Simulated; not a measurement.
CuRhO$_{2}$, DFT, PBEsol, PAW with the program's default frozen-core files, scalar-relativistic, run on 1 thread of Arm Neoverse V1 on a shared host.

The geometry is COD entry 1008162, unchecked; take it as a test cell. The listed cell was then made from it by scaling, straining or moving an atom.

Command: `dft run input.yaml --threads 1 --pin off --max-ram 4096MiB --backend cpu --events-out ev --progress --plain --runs-dir out`

```yaml
crystal:
  lattice:
    - [1.5705471392, 0.9239721263, 5.7337958834]
    - [-1.5044536764, 0.9085971223, 5.7184208793]
    - [0.0197315873, -1.7467441986, 5.7127932373]
  atoms:
    - { symbol: Cu, position: [0.0, 0.0, 0.0] }
    - { symbol: Rh, position: [0.5, 0.5, 0.5] }
    - { symbol: O, position: [0.111, 0.111, 0.111] }
    - { symbol: O, position: [0.889, 0.889, 0.889] }
kpoints:
  mp_grid: { grid: [14, 14, 14] }
scf:
  occupations: { method: fermi_dirac, width: 0.05 }
hamiltonian:
  xc: pbesol
  pseudopotentials: { kind: paw }
output:
  forces: true
  stress: true
  eigenvalues: true
  efg: { contact_densities: true }
```

(1) How large is the problem that the program sets up?

(2) Estimate the wall time and the peak memory.

## Answers

(1) 1376 irreducible k-points, 909 plane waves at Γ, 29 bands.

(2) 110 s of wall time for 8 SCF iterations, with a peak of 1.4 GiB. Times on shared machines scatter by tens of per cent.
